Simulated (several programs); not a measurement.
## LuCuTe2 (P-3m1) from semi-empirical methods to plane-wave DFT

LuCuTe2 (P-3m1) from a database structure, relaxed with r2SCAN in the unnamed code, was computed with several methods. It is trigonal, P-3m1 (No. 164); a = 4.193 Å, c = 6.633 Å in the conventional setting, 25.25 Å³ an atom. Lu has 6 Te at 3.01 Å; Cu has 6 Te at 2.86 Å; Te has 3 Cu at 2.86 Å and 3 Lu at 3.01 Å. (Simulation; spin polarisation is off.)

```xyz
4
Lattice="4.1933 0.0000 0.0000 -2.0966 3.6315 0.0000 0.0000 0.0000 6.6331" Properties=species:S:1:pos:R:3 pbc="T T T"
Lu    0.0000    0.0000    0.0000
Cu    0.0000    0.0000    3.3165
Te    0.0000    2.4210    1.7961
Te    2.0966    1.2105    4.8370
```

Gaps and times are for a single point on this cell; volume and bulk modulus come from each method's own relaxation or energy curve at fixed shape, which is too stiff where a cell has free coordinates or axes. Times are rough, from shared hosts (Arm Neoverse V2). A double dagger marks a value from a curve with shape and coordinates held. A star marks a curve whose lowest point is an end point. PM6 (MOPAC), PM7 (MOPAC), GFN1-xTB (tblite) treat a cluster of cells at its zone centre, which samples few k points: where these miss a band edge, the gap comes out too large for that reason alone. Gaps from k meshes are read at a limited set of points (mesh, symmetry points, PBE's band edges), so each method's own least gap may be somewhat smaller. xTB and the PM methods were fitted mostly to molecules, and can miss a solid's gap by electronvolts. 

```
                              method              kind  gap (eV)  own volume (Å³/atom)  bulk modulus (GPa)  atoms computed  processor time
                              PBEsol         semilocal         –                 23.99                   –               4               –
light PBE (260 eV and a coarse mesh)  light plane-wave    0.35 i                     –                   –               4           3.1 s
                   GFN1-xTB (tblite)     tight binding      1.03               22.86*‡                94*‡         cluster               –
                                 PBE         semilocal    0.27 i                 25.49                 59‡               4               –
                         PM7 (MOPAC)    semi-empirical      4.30                24.22‡                381‡         cluster               –
                                 LDA         semilocal    0.23 i                 23.16                   –               4               –
                              r2SCAN         semilocal    0.53 i                 25.25                 64‡               4               –
                         PM6 (MOPAC)    semi-empirical      2.34                     –                   –         cluster               –
                             PBE+SOC         semilocal    0.05 i                     –                   –               4               –
                               HSE06            hybrid    1.01 i                     –                   –               4               –
                                PBE0            hybrid    1.61 i                     –                   –               4               –
```

Against HSE06 (1.01 eV) and with closed or daggered gaps left aside, the nearest gap at the points sampled is that of GFN1-xTB (tblite) (+0.02 eV) and the farthest that of PM7 (MOPAC) (+3.29 eV). HSE06 is only a yardstick of convenience, and nearness to it can be luck.

Volumes against r2SCAN's: PBEsol -5.0 %, PBE +0.9 %, LDA -8.3 %.

Runs without a result: GFN2-xTB (tblite) (single point), GLLB-SC (GPAW) (single point), PBE/single zeta (GPAW) (single point).

Only the rows marked +SOC include spin-orbit coupling.
